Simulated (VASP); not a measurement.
Here is a VASP 6.6.1 calculation.

File INCAR:

```
SYSTEM = LiTaO3
PREC = Accurate ; ENCUT = 600
EDIFF = 1E-7 ; ISMEAR = -1
SIGMA = 0.02 ; LREAL = .False.
LASPH = .True. ; NELM = 80
ALGO = Normal ; ISIF = 2
LWAVE = .False. ; LCHARG = .False.
GGA = PS ; LEFG = .True.
```

KPOINTS

```
regular mesh
0
Gamma
  5 5 5
  0 0 0
```

POSCAR

```
LiTaO3
1.0
    2.5770000000      1.4878316437      4.5943333333
   -2.5770000000      1.4878316437      4.5943333333
    0.0000000000     -2.9756632874      4.5943333333
Li Ta O
2 2 6
Direct
    0.2808000000      0.2808000000      0.2808000000
    0.7808000000      0.7808000000      0.7808000000
    0.0009000000      0.0009000000      0.0009000000
    0.5009000000      0.5009000000      0.5009000000
    0.1192700000      0.3637000000      0.7264300000
    0.7264300000      0.1192700000      0.3637000000
    0.3637000000      0.7264300000      0.1192700000
    0.2264300000      0.8637000000      0.6192700000
    0.8637000000      0.6192700000      0.2264300000
    0.6192700000      0.2264300000      0.8637000000
```

Potentials or basis: VASP PAW PBE potentials, release 64 (Li_sv, Ta_pv, O).

Command:

```sh
$ cat potpaw_PBE.64/Li_sv/POTCAR potpaw_PBE.64/Ta_pv/POTCAR potpaw_PBE.64/O/POTCAR > POTCAR
$ mpirun -np 1 vasp_std > vasp.out
```

(1) Estimate the band gap on the k mesh.

(2) Predict the pressure.

(3) Predict the largest force.

Answers

(1) 3.81 eV, indirect (least direct gap 3.82 eV).

(2) 0.1 GPa.

(3) 0.268 eV/Å.

Caveat: the cutoff is under 1.25 times the usual one of these potentials, so pressure, stress and relaxed cells hold a basis-set (Pulay) error; the PAW data sets were made with another functional, which shifts forces and pressure a little; spin-orbit coupling is left out, which moves the levels of the heavy elements; an odd mesh through Γ misses points on the zone boundary, where band edges often lie.

The VASP run behind this (10 atoms in its input) took 82 s of wall time on one MPI rank of Intel Xeon 6975P-C (Granite Rapids). The host was shared with other jobs.
